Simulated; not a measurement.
Computed with an electronic-structure code, DFT PBE, scalar-relativistic, plane waves, PAW. Settings: cutoff 420 eV, Γ-centred meshes spaced at most about 0.3 Å⁻¹, and about 0.25 Å⁻¹ or finer for metals (2π included), Gaussian smearing. No spin polarisation in the final relaxations.

Temperature and zero-point effects are left out.

Two relaxed structures of Nb₃AlC₂:

1.

```xyz
6
Lattice="-2.1093 2.1093 4.9292 2.1093 -2.1093 4.9292 2.1093 2.1093 -4.9292" Properties=species:S:1:pos:R:3 pbc="T T T"
Al    0.0000    0.0000    0.0000
Nb    0.0000    2.1093    2.4646
Nb    2.1093    0.0000    2.4646
Nb    0.0000    0.0000    4.9292
C     0.0000    0.0000    2.7738
C     0.0000    0.0000    7.0846
```

2.

```xyz
6
Lattice="4.0073 0.0000 0.0000 0.0000 4.0073 0.0000 0.0000 0.0000 5.5601" Properties=species:S:1:pos:R:3 pbc="T T T"
Al    2.0036    2.0036    2.7085
Nb    2.0036    2.0036    5.5595
Nb    0.0000    0.0000    1.3627
Nb    0.0000    0.0000    4.2211
C     2.0036    0.0000    5.2571
C     0.0000    2.0036    5.2571
```

Task: Which form is favoured at zero pressure, and by what margin per atom?

Result: Cell 1 is lower, by 0.39 eV/atom. Cell 1 has space group I4/mmm (No. 139), 14.6 Å³/atom and no gap on its mesh; cell 2 has space group P4mm (No. 99), 14.9 Å³/atom and no gap. Counting C atoms around Al and Nb (those within 1.25 times the shortest such distance or 1.15 times the sum of covalent radii, 1.27 where that leaves under three; a plus sign parts nearer from farther groups; the shortest distance is added where it exceeds 1.18 times the sum of covalent radii; a slash parts the counts of unlike sites), cell 1 has Nb 2/4, Al 2 from 2.8 Å and cell 2 has Nb 4, Al 4+4 from 3.2 Å. In cell 1, Al has 2 C at 2.77 Å, 4 Nb at 2.98 Å and 8 Nb at 3.24 Å; Nb on a site of symmetry -4m2 has 4 C at 2.13 Å, 4 Nb at 2.98 Å, 4 Al at 3.24 Å and 4 Nb at 3.24 Å; C is surrounded by 5 Nb at 2.13–2.16 Å and 1 Al at 2.77 Å; 1 more site not described. In cell 2, Al has 2 Nb at 2.71–2.85 Å, 8 Nb at 3.14–3.21 Å and 4 C at 3.24 Å; Nb on its first site has 4 C at 2.03 Å, 2 Al at 2.71–2.85 Å and 8 Nb at 3.13–3.14 Å; C has 2 Nb at 2.03 Å, 2 Nb at 2.26 Å, 2 Nb at 2.61 Å, 4 C at 2.83 Å and 2 Al at 3.24 Å; 2 more sites not described. Both come from invented guesses. A third cell relaxed alike, in P6_3/mmc (a Materials Project cell), lies 0.37 eV/atom below the lower of the two.

Cells relaxed within their symmetry can be saddle points.

Timing: 3 of the runs behind this (PBE cell relaxation; inputs of 6 to 12 atoms) needed 2.7 to 4.4 min of wall time each, on one thread of Intel Xeon at 2.7 GHz. Launch command: `dft run input.yaml --threads 1 --pin off --max-ram 2560MiB --backend cpu --events-out ev --progress --plain --runs-dir out`. The hosts were shared with other jobs. The program was a development build.
